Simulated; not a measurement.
## Na4Ti5O12 — Na-23 nuclear quadrupole resonance

Cell: a Materials Project structure (computed, not necessarily an observed phase), atoms as given.

```cif
data_Na4Ti5O12
_symmetry_space_group_name_H-M 'P-3'
_symmetry_Int_Tables_number 147
_cell_length_a 5.3154
_cell_length_b 5.3154
_cell_length_c 9.5436
_cell_angle_alpha 90.000
_cell_angle_beta 90.000
_cell_angle_gamma 120.000
loop_
_atom_site_label
_atom_site_type_symbol
_atom_site_symmetry_multiplicity
_atom_site_Wyckoff_symbol
_atom_site_fract_x
_atom_site_fract_y
_atom_site_fract_z
Na1 Na 2 d 0.6667 0.3333 0.4005
Na3 Na 2 c 0.0000 0.0000 0.8099
Ti5 Ti 2 d 0.3333 0.6667 0.9720
Ti6 Ti 1 b 0.0000 0.0000 0.5000
Ti7 Ti 2 d 0.3333 0.6667 0.2823
O10 O 6 g 0.4275 0.0166 0.8778
O13 O 6 g 0.7632 0.0953 0.6213
```

One atom of each set is listed.

Method: Kohn–Sham DFT, r2SCAN, plane waves and PAW, scalar-relativistic, 500 eV cutoff, Γ-centred 5×5×3 k-points, Fermi–Dirac smearing 0.02 eV.

Na-23: I = 3/2, Q = 104.0 mb (year-2017 value). Static lattice, zero field.

Sites with a gradient: Na1 (2 atoms; 6 O at 2.29–2.64 Å); Na3 (2 atoms; 6 O at 2.32–2.39 Å).

(1) The simulated spectrum has lines at 0.849, 1.85 MHz. Sort them into the sets that belong together, and say which site each set most likely comes from.

Answers

(1) For I = 3/2 there is one line, ν = (|C_Q|/2)(1 + η²/3)^½. Na1: 1.85 MHz (|C_Q| = 3.70 MHz, η = 0.00). Na3: 0.849 MHz (|C_Q| = 1.70 MHz, η = 0.00).

The sites follow from the calculation. An axis of threefold or higher order runs through Na3 and Na1, so V_zz lies along it and η is zero. Like point charges on the first shell alone (each adding as 1/d³) would give the same order.

The run behind this (21 atoms in its input) took 66 s on one thread of Arm Neoverse V1. Launch command: `dft run input.yaml --threads 1 --pin off --max-ram 2560MiB --backend cpu --events-out ev --progress --plain --runs-dir out`. The host was shared, and the program was a development build.
